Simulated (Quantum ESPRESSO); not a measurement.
# MnPd: equation of state with PBEsol

Crystal: MnPd.

```
CELL_PARAMETERS angstrom
3.11013 0.00000 0.00000
0.00000 3.11013 0.00000
0.00000 0.00000 3.11013
ATOMIC_POSITIONS crystal
Pd 0.50000 0.50000 0.50000
Mn 0.00000 0.00000 0.00000
```

The cell comes from a database or a generator and needn't be the stable form of this composition.

```json
{
 "Program": "Quantum ESPRESSO 7.5",
 "Task": "equation of state",
 "Functional": "PBEsol",
 "Potentials or basis": "GBRV 1.5 PBEsol",
 "Cutoff": "612 eV",
 "Density cutoff": "4898 eV",
 "k mesh": "9 × 9 × 9",
 "Occupations": "fermi-dirac, width 0.05 eV",
 "Spin": "collinear spin, ferromagnetic start",
 "Starting moments": "[0.0, 4.0] μB",
 "Mixing beta": "0.3",
 "Most SCF iterations": "120",
 "SCF threshold": "4e-10 Ry"
}
```

| Quantity | Value |
| --- | --- |
| Equilibrium volume | 14.44 Å³/atom |
| Bulk modulus | 155 GPa |
| Pressure derivative of the bulk modulus | 5.7 |

Energy against volume, from the lowest point:
```
volume (Å³/atom)  energy (meV/atom)
          14.139               3.19
          14.440               0.00
          14.741               2.90
          15.042              11.01
          15.343              23.73
          15.644              40.40
          15.944              60.48
```

All runs of the series together: 66 s on 2 threads of Intel(R) Xeon(R) 6975P-C (Granite Rapids), with other jobs on the host.
